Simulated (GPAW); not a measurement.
# ZrC (Fm-3m) in GPAW: settings compared, part 2 of 2

GPAW 26.7.0. Earlier steps stand in the parts before.

## 4. Single point, PBE

Input file run.py:

```python
from ase import Atoms
from ase.dft.bandgap import bandgap
from ase.io import write
from ase.units import GPa
from gpaw import GPAW, PW

atoms = Atoms(['Zr', 'C'],
              cell=[[0.0, 2.365, 2.365],
                    [2.365, 0.0, 2.365],
                    [2.365, 2.365, 0.0]],
              scaled_positions=[[0.5, 0.5, 0.5],
                                [0.0, 0.0, 0.0]],
              pbc=True)

calc = GPAW(mode=PW(600),
            xc='PBE',
            kpts={'size': (8, 8, 8), 'gamma': True},
            occupations={'name': 'fermi-dirac', 'width': 0.05},
            nbands=18,
            maxiter=120,
            txt='gpaw.txt')
atoms.calc = calc
energy = atoms.get_potential_energy()
forces = atoms.get_forces()
stress = atoms.get_stress()
calc.write('gs.gpw')
write('result.traj', atoms)
print(f'Energy: {energy:.6f} eV')
print('Forces (eV/A):')
print(forces.round(4))
print('Stress (GPa):', (stress / GPa).round(3))
print('Fermi level:', round(calc.get_fermi_level(), 4), 'eV')
print(f'Gap: {bandgap(calc)[0]:.4f} eV, direct: {bandgap(calc, direct=True)[0]:.4f} eV')
```

Potentials or basis: GPAW PAW data sets (gpaw-data 1.2.1), pw.

The run is started by

```bash
$ OMP_NUM_THREADS=1 python run.py
```

gpaw.txt:

```text
__  _  _
 | _ |_)|_||  |
 |__||  | ||/\| - 26.7.0

Input parameters:
  mode=PW(ecut=600.0),
  kpts=MonkhorstPack(size=(8, 8, 8), gamma=True),
  maxiter=120,
  nbands=18,
  occupations=Occupations(name='fermi-dirac', width=0.05),
  xc=XC(name='PBE')

Diagonalizing LCAO Hamiltonian
Converting LCAO to pw mode

               Zr

       C

Atoms  # Å, Bohr magnetons
|   | symbol |        x |        y |        z |    initial magnetic moments |
|---|--------|----------|----------|----------|-----------------------------|
| 0 |     Zr | 2.365000 | 2.365000 | 2.365000 | ( 0.0000,  0.0000,  0.0000) |
| 1 |      C | 0.000000 | 0.000000 | 0.000000 | ( 0.0000,  0.0000,  0.0000) |

Unit cell  # Å
| periodic |        x |        y |        z |  lengths |    angles |
|----------|----------|----------|----------|----------|-----------|
|      yes | 0.000000 | 2.365000 | 2.365000 | 3.344615 | 60.000000 |
|      yes | 2.365000 | 0.000000 | 2.365000 | 3.344615 | 60.000000 |
|      yes | 2.365000 | 2.365000 | 0.000000 | 3.344615 | 60.000000 |

Number of symmetries: 48
Symmetry operations  # r_c * U_cc + t_c -> r_c
|    | kind |            matrix            |
|----|------|------------------------------|
|  0 |  σ   |  1, 0, 0,  1, 0,-1,  1,-1, 0 |
|  1 |  C2  |  1, 0, 0,  1,-1, 0,  1, 0,-1 |
|  2 |  E   |  1, 0, 0,  0, 1, 0,  0, 0, 1 |
|  3 |  σ   |  1, 0, 0,  0, 0, 1,  0, 1, 0 |
|  4 |  C4  |  1, 0,-1,  1, 0, 0,  1,-1, 0 |
|  5 |  S6  |  1, 0,-1,  1,-1, 0,  1, 0, 0 |
|  6 |  σ   |  1, 0,-1,  0, 1,-1,  0, 0,-1 |
|  7 |  C3  |  1, 0,-1,  0, 0,-1,  0, 1,-1 |
|  8 |  S6  |  1,-1, 0,  1, 0, 0,  1, 0,-1 |
[... 169 lines left out ...]
maximum number of iterations: 120

SCF iterations
|iter     | |      energy | eigst |  dens |
|---------|-|-------------|-------|-------|
|iter:   1| |  -20.203850 | -0.12 |       |
|iter:   2| |  -19.591119 | -1.79 | -0.80 |
|iter:   3| |  -18.368316 | -1.20 | -0.88 |
|iter:   4| |  -18.375734 | -3.09 | -1.59 |
|iter:   5| |  -18.382580 | -3.16 | -1.78 |
|iter:   6| |  -18.382525c| -4.99 | -3.05 |
|iter:   7| |  -18.382525c| -6.38 | -3.68 |
|iter:   8| |  -18.382525c| -7.31 | -4.08c|
|iter:   9| |  -18.382525c| -8.50c| -5.34c|

Converged in 9 steps
Energy contributions relative to reference atoms: (reference = -98921.199351)

Energy contributions:
  Kinetic:          11.197193
  Coulomb:         -13.700004
  Zero:              0.343615
  External:          0.000000
  Xc:              -16.221884
  Entropy:          -0.002893
  Spinorbit:         0.000000
  ----------------------------
  Free energy:     -18.383972
  Extrapolated:    -18.382525

dipole moment: (-9.409133, -9.409133, -9.409133)  # |e|*Ang

Fermi level: 10.187
Eigenvalues  # (at kpt = [0.000, 0.000, 0.000])
| band index |      eig [eV] | occ [0-2] |
|------------|---------------|-----------|
|          0 |       -37.949 |     2.000 |
|          1 |       -15.683 |     2.000 |
|          2 |       -15.683 |     2.000 |
|          3 |       -15.683 |     2.000 |
|          4 |        -1.008 |     2.000 |
|          5 |        11.163 |     0.000 |
|          6 |        11.163 |     0.000 |
|          7 |        11.163 |     0.000 |
|          8 |        11.320 |     0.000 |
|          9 |        11.320 |     0.000 |
|         10 |        11.320 |     0.000 |
|         11 |        12.991 |     0.000 |
|         12 |        12.991 |     0.000 |
|        ... |               |           |
|         17 |        32.262 |     0.000 |

No gap
No difference between direct/indirect transitions

Forces  # eV/Ang
|        x |        y |        z |
|----------|----------|----------|
|  0.00000 |  0.00000 |  0.00000 |  # Zr   0
| -0.00000 | -0.00000 | -0.00000 |  # C    1

Stress tensor  # eV/Ang^3
|         x |         y |         z |
|-----------|-----------|-----------|
|  0.023790 | -0.000000 | -0.000000 |
| -0.000000 |  0.023790 | -0.000000 |
| -0.000000 | -0.000000 |  0.023790 |

# Writing to gs.gpw (mode='')
```

stdout:

```text
Energy: -18.382525 eV
Forces (eV/A):
[[ 0.  0.  0.]
 [-0. -0. -0.]]
Stress (GPa): [ 3.812  3.812  3.812 -0.    -0.    -0.   ]
Fermi level: 10.1868 eV
Gap: 0.0000 eV, direct: 0.0000 eV
```

Hardware: 1 thread of Arm Neoverse V1, shared host.

Results:

- Free energy: -18.3840 eV
- Pressure: -3.8 GPa
- Band gap on the k mesh: none (metal or under the smearing width)

Caveat: the cutoff is short for stress and forces, so pressures can be off by a GPa or more.

## 5. Single point, PBE

run.py is that of step 4.

Potentials or basis: GPAW PAW data sets (gpaw-data 1.2.1), pw.

The run is started by

```bash
$ OMP_NUM_THREADS=1 python run.py
```

gpaw.txt:

```text
__  _  _
 | _ |_)|_||  |
 |__||  | ||/\| - 26.7.0

Input parameters:
  mode=PW(ecut=600.0),
  kpts=MonkhorstPack(size=(8, 8, 8), gamma=True),
  maxiter=120,
  nbands=18,
  occupations=Occupations(name='fermi-dirac', width=0.05),
  xc=XC(name='PBE')

Diagonalizing LCAO Hamiltonian
Converting LCAO to pw mode

               Zr

       C

Atoms  # Å, Bohr magnetons
|   | symbol |        x |        y |        z |    initial magnetic moments |
|---|--------|----------|----------|----------|-----------------------------|
| 0 |     Zr | 2.365000 | 2.365000 | 2.365000 | ( 0.0000,  0.0000,  0.0000) |
| 1 |      C | 0.000000 | 0.000000 | 0.000000 | ( 0.0000,  0.0000,  0.0000) |

Unit cell  # Å
| periodic |        x |        y |        z |  lengths |    angles |
|----------|----------|----------|----------|----------|-----------|
|      yes | 0.000000 | 2.365000 | 2.365000 | 3.344615 | 60.000000 |
|      yes | 2.365000 | 0.000000 | 2.365000 | 3.344615 | 60.000000 |
|      yes | 2.365000 | 2.365000 | 0.000000 | 3.344615 | 60.000000 |

Number of symmetries: 48
Symmetry operations  # r_c * U_cc + t_c -> r_c
|    | kind |            matrix            |
|----|------|------------------------------|
|  0 |  σ   |  1, 0, 0,  1, 0,-1,  1,-1, 0 |
|  1 |  C2  |  1, 0, 0,  1,-1, 0,  1, 0,-1 |
|  2 |  E   |  1, 0, 0,  0, 1, 0,  0, 0, 1 |
|  3 |  σ   |  1, 0, 0,  0, 0, 1,  0, 1, 0 |
|  4 |  C4  |  1, 0,-1,  1, 0, 0,  1,-1, 0 |
|  5 |  S6  |  1, 0,-1,  1,-1, 0,  1, 0, 0 |
|  6 |  σ   |  1, 0,-1,  0, 1,-1,  0, 0,-1 |
|  7 |  C3  |  1, 0,-1,  0, 0,-1,  0, 1,-1 |
|  8 |  S6  |  1,-1, 0,  1, 0, 0,  1, 0,-1 |
[... 169 lines left out ...]
maximum number of iterations: 120

SCF iterations
|iter     | |      energy | eigst |  dens |
|---------|-|-------------|-------|-------|
|iter:   1| |  -20.203850 | -0.12 |       |
|iter:   2| |  -19.591119 | -1.79 | -0.80 |
|iter:   3| |  -18.368316 | -1.20 | -0.88 |
|iter:   4| |  -18.375734 | -3.09 | -1.59 |
|iter:   5| |  -18.382580 | -3.16 | -1.78 |
|iter:   6| |  -18.382525c| -4.99 | -3.05 |
|iter:   7| |  -18.382525c| -6.38 | -3.68 |
|iter:   8| |  -18.382525c| -7.31 | -4.08c|
|iter:   9| |  -18.382525c| -8.50c| -5.34c|

Converged in 9 steps
Energy contributions relative to reference atoms: (reference = -98921.199351)

Energy contributions:
  Kinetic:          11.197193
  Coulomb:         -13.700004
  Zero:              0.343615
  External:          0.000000
  Xc:              -16.221884
  Entropy:          -0.002893
  Spinorbit:         0.000000
  ----------------------------
  Free energy:     -18.383972
  Extrapolated:    -18.382525

dipole moment: (-9.409133, -9.409133, -9.409133)  # |e|*Ang

Fermi level: 10.187
Eigenvalues  # (at kpt = [0.000, 0.000, 0.000])
| band index |      eig [eV] | occ [0-2] |
|------------|---------------|-----------|
|          0 |       -37.949 |     2.000 |
|          1 |       -15.683 |     2.000 |
|          2 |       -15.683 |     2.000 |
|          3 |       -15.683 |     2.000 |
|          4 |        -1.008 |     2.000 |
|          5 |        11.163 |     0.000 |
|          6 |        11.163 |     0.000 |
|          7 |        11.163 |     0.000 |
|          8 |        11.320 |     0.000 |
|          9 |        11.320 |     0.000 |
|         10 |        11.320 |     0.000 |
|         11 |        12.991 |     0.000 |
|         12 |        12.991 |     0.000 |
|        ... |               |           |
|         17 |        32.262 |     0.000 |

No gap
No difference between direct/indirect transitions

Forces  # eV/Ang
|        x |        y |        z |
|----------|----------|----------|
|  0.00000 |  0.00000 |  0.00000 |  # Zr   0
| -0.00000 | -0.00000 | -0.00000 |  # C    1

Stress tensor  # eV/Ang^3
|         x |         y |         z |
|-----------|-----------|-----------|
|  0.023790 | -0.000000 | -0.000000 |
| -0.000000 |  0.023790 | -0.000000 |
| -0.000000 | -0.000000 |  0.023790 |

# Writing to gs.gpw (mode='')
```

Hardware: 1 thread of Arm Neoverse V2, shared host.

Results:

```
Free energy            : -18.3840 eV
Pressure               : -3.8 GPa
Band gap on the k mesh : none (metal or under the smearing width)
```

Levels at points of the mesh, in eV from the Fermi level:
| k point | band 6 | band 7 | band 8 | band 9 | band 10 | band 11 |
| --- | --- | --- | --- | --- | --- | --- |
| (0.00, 0.00, 0.00) | 0.98 | 0.98 | 0.98 | 1.13 | 1.13 | 1.13 |
| (0.50, 0.50, 0.00) | -2.05 | -1.65 | 0.09 | 0.09 | 4.39 | 5.57 |
| (0.50, 0.50, 0.50) | -5.17 | -2.81 | -2.81 | 4.44 | 4.44 | 5.26 |

Caveat: the cutoff is short for stress and forces, so pressures can be off by a GPa or more.

## 6. Single point, PBE

run.py, as its differences from that of step 5:

```diff
@@ -1,4 +1,3 @@
-from ase import Atoms
 from ase.dft.bandgap import bandgap
-from ase.io import write
+from ase.io import read, write
 from ase.units import GPa
@@ -6,9 +5,3 @@
 
-atoms = Atoms(['Zr', 'C'],
-              cell=[[0.0, 2.365, 2.365],
-                    [2.365, 0.0, 2.365],
-                    [2.365, 2.365, 0.0]],
-              scaled_positions=[[0.5, 0.5, 0.5],
-                                [0.0, 0.0, 0.0]],
-              pbc=True)
+atoms = read('ZrC.cif')
```

Input file ZrC.cif:

```cif
data_ZrC
_cell_length_a 3.34461508
_cell_length_b 3.34461508
_cell_length_c 3.34461508
_cell_angle_alpha 60.00000000
_cell_angle_beta 60.00000000
_cell_angle_gamma 60.00000000
_space_group_name_H-M_alt 'P1'
_space_group_name_Hall 'P 1'
_space_group_IT_number 1
loop_
_space_group_symop_operation_xyz
'x,y,z'
loop_
_atom_site_label
_atom_site_type_symbol
_atom_site_symmetry_multiplicity
_atom_site_Wyckoff_symbol
_atom_site_fract_x
_atom_site_fract_y
_atom_site_fract_z
_atom_site_occupancy
Zr1 Zr 1 a 0.5000000000 0.5000000000 0.5000000000 1
C1 C 1 a 0.0000000000 0.0000000000 0.0000000000 1
```

Potentials or basis: GPAW PAW data sets (gpaw-data 1.2.1), pw.

The run is started by

```bash
$ OMP_NUM_THREADS=1 python run.py
```

Hardware: 1 thread of Arm Neoverse V2, shared host.

The run converged. Its results:

```
Free energy            : -18.3840 eV
Pressure               : -3.8 GPa
Band gap on the k mesh : none (metal or under the smearing width)
```

Levels at points of the mesh, in eV from the Fermi level:
```
           k point  band 4  band 5  band 6  band 7  band 8  band 9  band 10  band 11  band 12  band 13
(0.00, 0.00, 0.00)  -25.87  -11.20    0.98    0.98    0.98    1.13     1.13     1.13     2.80     2.80
(0.50, 0.50, 0.00)  -26.13  -10.00   -2.05   -1.65    0.09    0.09     4.39     5.57     5.57     7.79
(0.50, 0.50, 0.50)  -25.94   -8.22   -5.17   -2.81   -2.81    4.44     4.44     5.26     6.50     9.95
```

Caveat: the cutoff is short for stress and forces, so pressures can be off by a GPa or more.

## 7. Summary

| task | level | potentials or basis | cell | k mesh | cutoff (eV) | maxiter | optimizer | fmax | max steps | target pressure | gap on the mesh (eV) | pressure (GPa) |
| --- | --- | --- | --- | --- | --- | --- | --- | --- | --- | --- | --- | --- |
| relaxation of cell and atoms | PBEsol | PAW data sets generated in the run's folder for this functional, pw | relaxed to 20 GPa | 10 × 10 × 10 | 800 | 150 | BFGS | 0.02 eV/Å | 60 | 20 GPa | none | 19.9 |
| relaxation of cell and atoms | PBEsol | PAW data sets generated in the run's folder for this functional, pw | relaxed to 30 GPa | 10 × 10 × 10 | 800 | 150 | BFGS | 0.02 eV/Å | 60 | 30 GPa | none | 29.8 |
| single point | PBE | GPAW PAW data sets (gpaw-data 1.2.1), pw | as given | 8 × 8 × 8 | 600 | 120 | - | - | - | - | none | -3.8 |

Alike in all rows: no spin polarisation; smearing fermi-dirac 0.05 eV.

Caveats: the real-space grid changes only in steps as the cell moves (some runs); the cutoff is short for stress and forces, so pressures can be off by a GPa or more (some runs).

Absolute energies hang on the potentials; compare differences alone.
